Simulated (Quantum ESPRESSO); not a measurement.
Runs of Quantum ESPRESSO 7.5 on LaBi. It takes space group Fm-3m (No. 225, cubic). The conventional cell has a = 6.565 Å, b = 6.565 Å, c = 6.565 Å, α = 90.00°, β = 90.00°, γ = 90.00°. Around Bi (site symmetry m-3m) lie 6 La at 3.28 Å. La (site symmetry m-3m) is surrounded by 6 Bi at 3.28 Å. 

```csv
task,level,potentials or basis,cell,k mesh,cutoff (eV),symmetry,SCF threshold,gap on the mesh (eV),pressure (GPa),V0 of scaled cells (Å³/atom),B0 (GPa)
equation of state,r2SCAN,SG15 PBE 1.2,as given,5 × 5 × 5,952,off,1e-08 Ry,-,-,(b),(a)
single point,PBEsol,PseudoDojo 0.4.1 SR PBEsol standard,"atoms moved at random, drawn with an rms of 0.05 Å",7 × 7 × 7,1497,-,4e-10 Ry,none,-0.1,-,-
single point,PBEsol,PseudoDojo 0.4.1 SR PBEsol standard,as given,7 × 7 × 7,1497,-,4e-10 Ry,none,-0.2,-,-
equation of state,PBEsol,PseudoDojo 0.4.1 SR PBEsol standard,as given,7 × 7 × 7,1497,-,4e-10 Ry,-,-,35.23,53
```

Alike in all rows: no spin polarisation; smearing fermi-dirac 0.05 eV.

Fill in the values left out.

(a) 54; (b) 36.28.

Caveats: spin-orbit coupling is left out, which moves the levels of the heavy elements; the potentials were made for another functional, which shifts forces and pressure (some runs).

A k mesh can miss the band edges, and the runs leave out spin-orbit coupling on Bi, La.

A gap of «none» marks a metal or a gap under the smearing width.

Wall-clock times with 2 atoms in the input: PBEsol single point (2 runs), 20 s to 2.3 min each; PBEsol equation of state, 1.8 min; r2SCAN equation of state, 9.9 min. They ran on 2 MPI ranks of AMD EPYC 9R45 (Zen 5). Launch command of the longest: `OMP_NUM_THREADS=1 mpirun -n 2 pw.x -nk 2 -in pw.in > pw.out`. This isn't a like-for-like benchmark. The hosts were shared, so the times are rough.
